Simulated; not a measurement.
The system is PrTe.

```
Pr Te
1.0
     3.90757    0.07815    0.00000
     0.07815    3.90757    0.00000
     0.00000    0.00000    3.90757
Pr Te
1 1
Cartesian
  0.0000 0.0000 0.0000
  1.9929 1.9929 1.9538
```

The cell comes from a database or a generator and needn't be the stable form of this composition.

The cell isn't the ideal one: strained by +4 %.

Below is the output of the program for this cell. Logs are shortened: lines on timing, memory, paths and dates and some standing lists are left out, and cuts for length are marked.

```text
Warning: where an SCF of this run starts from atoms to list the orders of its open shells, Pr (site 0, from 0) starts with 2.02 μB on its 4f shell, in the place of the 2.00 μB that the deck gives it: an open f shell starts with all that it can hold by Hund's first rule. To start from spheres of the given moment, type scf.initial_density.shell_occupations: []
Warning: output.stress: scf.convergence.dr2_threshold = 1e-7 eV (the SCF's general default) is looser than the 2e-10 eV advised for a printed stress (1e-10 eV for each atom of the cell: 2). What an SCF threshold leaves in a stress goes as its square root, and in the free energy as the threshold itself, and one threshold admits the most on a small cell: of the crystals measured, under no hybrid functional and no lock of the moments, on runs that ended without the residual-converged pass, on stresses that held no estimate of that error, the worst erred by over 100 MPa in a component at 1e-7 eV an atom and by under 5 at 1e-10. Every solve of this run answers to scf.convergence.dr2_threshold, and the tensor of one is reported: a single SCF on the reported geometry and on this run's grids (its basis.xc_grid and basis.ecutrho_ratio typed), with scf.convergence.dr2_threshold at 2e-10 eV or tighter, prints it and tightens no other solve. Else set scf.convergence.dr2_threshold to 2e-10 eV or tighter. The threshold is an SCF's pass mark: one that does not reach it within its budget of iterations ends unconverged, or closes short of it on a stop that the run arms, and scf.convergence.dr2_threshold's page says what that costs each kind of run
Warning: RAYON_NUM_THREADS=2 ignored (pool sized by the plan → 2); use --threads N
band count auto-derived: 24 (N_el = 29.0; filled up to band 15; 20 by the electrons, moments and atoms)
Engine: dft, x86_64-unknown-linux-gnu
Pseudopotentials: kind: paw
Pseudopotential: Pr, paw, valence charge 13, recommended cutoff 420 eV (normal), Pr.paw
Pseudopotential: Te, paw, valence charge 16, recommended cutoff 420 eV (normal), Te.paw
Functional definition: PBE
  parameter kappa = 0.804
  parameter beta = 0.06672455060314922
  exchange = pbe_x(kappa = kappa, mu = beta*pi^2/3)
  correlation = pbe_c(beta = beta)
Crystal: 2 atoms, lattice volume = 59.641 Å³
Basis set: ecut = 420 eV, 1189 PW (Γ), exchange–correlation on 54×54×54 points (8 copies of the dense FFT grid, shifted against one another)
Bands: 24, of which v1, the nominal top of the filled ones, is band 15 counted from 1 (14 counted from 0)
Symmetry: 8 space group operations
Space group: Cmmm (ITA 65), of the structure as read, at distance tolerance 3.9e-5 Å
Magnetic group: BNS 65.481 (UNI 579), of the structure as read, at distance tolerance 3.9e-5 Å
k-points: 27 of 125
Non-local potential: Pr, projectors of the file, l = 0: 3, l = 1: 2, l = 2: 2, l = 3: 3
[... 38 lines left out ...]
Internal energy: -13917.254425 eV  (E = F + TS)
E sigma→0 (E₀):  -13917.275470 eV
Entropy (-TS):   -0.042090 eV (-21.045 meV/atom)
Fermi energy:    12.849011 eV
--- Per-component energies (eV) ---
  E_band       = -216.827711
  E_kinetic    = 519.931583
  E_local      = -1647.297678  (includes V_loc(G=0)·N_el)
  E_nonlocal   = -237.016762
  E_hartree    = 941.599943
  E_xc         = -346.036517
  E_vxc        = -347.329789  (∫ρ·V_xc dr)
  E_paw        = -10312.007805  (= ΣΔE_a)
  E_vpaw       = -388.310970  (= ΣTr[D̂ρ^β])
  E_aug_tail   = -0.000200  (compensation charges beyond the density's cutoff)
  E_ewald      = -2836.426988
  E_smearing   = -0.042090  (= −TS)
  E_closure    = 0.000000  (closes the sum)
  Σ components = -13917.296515   (vs F -13917.296515, Δ=0.00e0)
--- Forces (eV/Å), atoms counted from 1 ---
  atom   1  Pr     0.00000000    -0.00000000     0.00000000
  atom   2  Te     0.00000000     0.00000000     0.00000000
  max |Σ_I F_I| component: 1.01e-28 eV/Å
--- Stress (GPa, compression-positive) ---
        0.322576      -0.098601       0.000000
       -0.098601       0.322576       0.000000
        0.000000       0.000000       0.304078
  P = ⅓ Tr σ = 0.3164 GPa (3.164 kbar)
--- Band table (eV; the first three rows and the last of 54) ---
  k-point 0 ↑: bands = ["-24.0470", "-24.0459", "-24.0418", "-24.0404", "-24.0370", "-23.3691", "-5.3167", "-5.2973", "-5.2665", "0.6216", "11.2759", "11.3530", "11.3634", "11.5401", "11.5535", "12.8388", "12.9026", "13.0816", "13.3996", "13.4872", "13.7354", "13.8167", "14.7431", "15.9495"]
  k-point 1 ↑: bands = ["-24.0465", "-24.0464", "-24.0423", "-24.0404", "-24.0355", "-23.3595", "-5.4934", "-5.2966", "-5.2491", "0.9656", "9.3682", "11.0297", "11.2421", "11.7675", "12.5156", "12.8549", "12.8956", "13.0446", "13.3515", "13.4752", "13.5486", "13.9752", "15.9250", "16.4887"]
  k-point 2 ↑: bands = ["-24.0472", "-24.0458", "-24.0432", "-24.0403", "-24.0329", "-23.3438", "-5.7842", "-5.2637", "-5.2208", "1.5985", "7.5845", "10.6241", "11.0127", "12.2387", "12.6893", "12.7357", "12.8437", "13.1908", "13.3611", "13.4064", "13.4999", "15.8262", "16.3158", "17.1887"]
  k-point 26 ↓: bands = ["-24.0614", "-24.0609", "-24.0574", "-24.0465", "-24.0442", "-22.1313", "-4.6064", "-4.6022", "-4.5859", "2.0704", "8.4078", "8.4319", "8.9050", "14.4359", "14.4659", "14.4993", "14.5235", "14.8533", "14.9172", "14.9911", "15.7272", "16.0871", "16.2949", "18.7652"]
--- Relaxed structure (1 steps of the walk, 1 accepted, 0 SCFs on fresh bases) ---
  F+E_penalty+E_count = -13917.29651539 eV   max|allowed force component| = 5.364e-29 eV/Å
  atoms:
    - { symbol: Pr, position: [0.0, 0.0, 0.0] }
    - { symbol: Te, position: [0.4999999999999999, 0.4999999999999999, 0.49999999999999994] }
```

What input gives this log?

Relaxation of the atoms with PBE, collinear spin, ferromagnetic start. The files as run (others can give the same):

input.yaml
```yaml
crystal:
  lattice:
    - [3.907568, 0.07815136, 0.0]
    - [0.07815136, 3.907568, 0.0]
    - [0.0, 0.0, 3.907568]
  atoms:
    - { symbol: Pr, position: [0.0, 0.0, 0.0], spin: 2.0 }
    - { symbol: Te, position: [0.5, 0.5, 0.5] }
hamiltonian:
  xc: pbe
  pseudopotentials: { kind: paw }
magnetization:
  spin_polarized: true
kpoints:
  mp_grid: { grid: [5, 5, 5] }
scf:
  occupations: { method: fermi_dirac, width: 0.05 }
output:
  forces: true
  stress: true
  eigenvalues: true
relax:
  f_tol: 0.01
  max_steps: 40
```

Potentials or basis: built-in PAW.
The run is started by
```sh
$ dft run input.yaml --threads 2 --pin off --max-ram 5632MiB --backend cpu --events-out ev --progress --plain --runs-dir out
```

Caveat: the magnetic or orbital state may not be the lowest; the relaxation stopped at its first step, so nothing moved; spin-orbit coupling is left out, which moves the levels of the heavy elements; without U or exact exchange the f levels are misplaced, which can close gaps and shift moments and volumes; the thresholds are loose for stress.

The PBE relaxation behind this (2 atoms in its input) took 8.6 s on 2 threads of Intel Xeon at 2.7 GHz, with a peak memory of 0.42 GiB. The host was shared with other jobs. The program was a development build.
